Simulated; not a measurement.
Runs of the program on NbRh. It takes space group P4/mmm (No. 123, tetragonal). The conventional cell has a = 2.842 Å, b = 2.842 Å, c = 3.809 Å, α = 90.00°, β = 90.00°, γ = 90.00°. Rh (site symmetry 4/mmm) is surrounded by 8 Nb at 2.77 Å and 4 Rh at 2.84 Å. Nb (site symmetry 4/mmm) is surrounded by 8 Rh at 2.77 Å and 4 Nb at 2.84 Å.

```tsv
task	level	U	cell	cutoff (eV)	gap on the mesh (eV)	pressure (GPa)
single point	PBE	-	as given	247	none	7.3
density of states	r2SCAN	-	as given	247	none	3.7
density of states	r2SCAN+U	Nb d U = 6 eV, Rh d U = 6 eV	as given	247	none	13.7
density of states	r2SCAN+U	Nb d U = 3 eV, Rh d U = 3 eV	as given	247	none	5.9
density of states	r2SCAN+U	Nb d U = 2 eV, Rh d U = 2 eV	as given	247	none	5.0
density of states	r2SCAN+U	Nb d U = 5 eV, Rh d U = 5 eV	as given	247	none	(c)
density of states	r2SCAN+U	Nb d U = 8 eV, Rh d U = 8 eV	as given	247	none	(b)
single point	PBE	-	atoms moved at random, drawn with an rms of 0.05 Å	262	none	7.9
density of states	r2SCAN+U	Nb d U = 4 eV, Rh d U = 4 eV	as given	247	none	(a)
```

Alike in all rows: potentials or basis all-electron LAPW, scalar-relativistic; no spin polarisation; k mesh 9 × 9 × 7; smearing fermi-dirac 0.05 eV; basis error allowed 0.001 eV/atom.

Question: Fill in the values left out.

Answer: (a) 7.6; (b) 27.7; (c) 10.2.

Caveats: the density of states is complete only up to the lowest level of the last band computed (some runs); U is the effective U less J, on atomic orbitals that reach past the spheres (some runs); U without spin polarisation on a metal has little footing (some runs); the U is typed as a test and isn't derived for this compound (some runs).

A k mesh can miss the band edges, and the runs leave out spin-orbit coupling on Nb, Rh.

A gap of «none» marks a metal or a gap under the smearing width.

Time and hardware: 9 timed runs behind this (inputs of 2 atoms) took 38 s to 4.7 min of wall time each (median 61 s), on one thread of Arm Neoverse N1. Launch command: `dft run input.yaml --threads 1 --pin off --max-ram 3072MiB --backend cpu --events-out ev --progress --plain --runs-dir out`. The hosts were shared, so the times are rough. The program was a development build.
